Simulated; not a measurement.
**Response of TiAgHg₂ to small distortions**

```
CELL_PARAMETERS angstrom
4.15000 0.00000 0.00000
0.00000 4.15000 0.00000
0.00000 0.00000 4.06000
ATOMIC_POSITIONS crystal
Ti 0.50000 0.50000 0.00000
Ag 0.00000 0.00000 0.00000
Hg 0.00000 0.50000 0.50000
Hg 0.50000 0.00000 0.50000
```

Atom numbers follow the list: Ti1, Ag2, Hg3, Hg4.

Conventional cell: a = 4.150 Å, b = 4.150 Å, c = 4.060 Å, α = 90.00°, β = 90.00°, γ = 90.00°. Ti (atom 1) is surrounded by 8 Hg at 2.90 Å and 4 Ag at 2.93 Å. Ag (atom 2) has 8 Hg at 2.90 Å and 4 Ti at 2.93 Å as nearest neighbours. Around Hg (atom 3) lie 4 Ti at 2.90 Å and 4 Ag at 2.90 Å and 4 Hg at 2.93 Å.

The geometry is COD entry 1509376, unchecked; take it as a test cell.

Spin polarisation is left out, and whether a magnetic state lies lower isn't shown here.

Spin–orbit coupling is left out, though it moves levels of the heavy atoms by tenths of an eV or more.

All numbers below come from an electronic-structure code, DFT, PBEsol, all-electron PAW with datasets made for the crystal, scalar-relativistic.

Settings: a Γ-centred 8×8×8 k mesh, Fermi–Dirac smearing of 0.03 eV, cutoff 280 eV (chosen by the program for this cell), no spin polarisation.

The unchanged cell is at 7.50 GPa.

In a metal, stresses and small energies carry noise from the k mesh.

x, y and z are the Cartesian axes of the cell as listed; fractional coordinates follow a strain, and an engineering shear is twice the off-diagonal strain component.

Q: With this change (equal xy, yz and zx engineering shear strains of -2 %), what becomes of the energy and stress?

A: Energy change +5 meV/atom; stress change (xx, yy, zz, yz, xz, xy) 0.18, 0.18, 0.17, 1.35, 1.35, 1.29 GPa, compression positive.

With equal xy, yz and zx engineering shear strains of -1 %: energy change +1 meV/atom; stress change (xx, yy, zz, yz, xz, xy) 0.05, 0.05, 0.04, 0.69, 0.69, 0.65 GPa, compression positive.

Q: With this change (equal xy, yz and zx engineering shear strains of +1 %), what becomes of the energy and stress?

A: Energy change +1 meV/atom; stress change (xx, yy, zz, yz, xz, xy) 0.05, 0.05, 0.05, -0.70, -0.70, -0.66 GPa, compression positive.

Q: With this change (equal xy, yz and zx engineering shear strains of +2 %), what becomes of the energy and stress?

A: Energy change +5 meV/atom; stress change (xx, yy, zz, yz, xz, xy) 0.18, 0.18, 0.18, -1.40, -1.40, -1.33 GPa, compression positive.

Timing: 5 timed runs behind this (inputs of 4 atoms) took 76 to 94 s of wall time each (median 83 s), on one thread of AMD EPYC 7R43 (Zen 3) or Arm Neoverse V2. Launch command: `dft run input.yaml --threads 1 --pin off --max-ram 4096MiB --backend cpu --events-out ev --progress --plain --runs-dir out`. The hosts were shared, and the program was a development build.
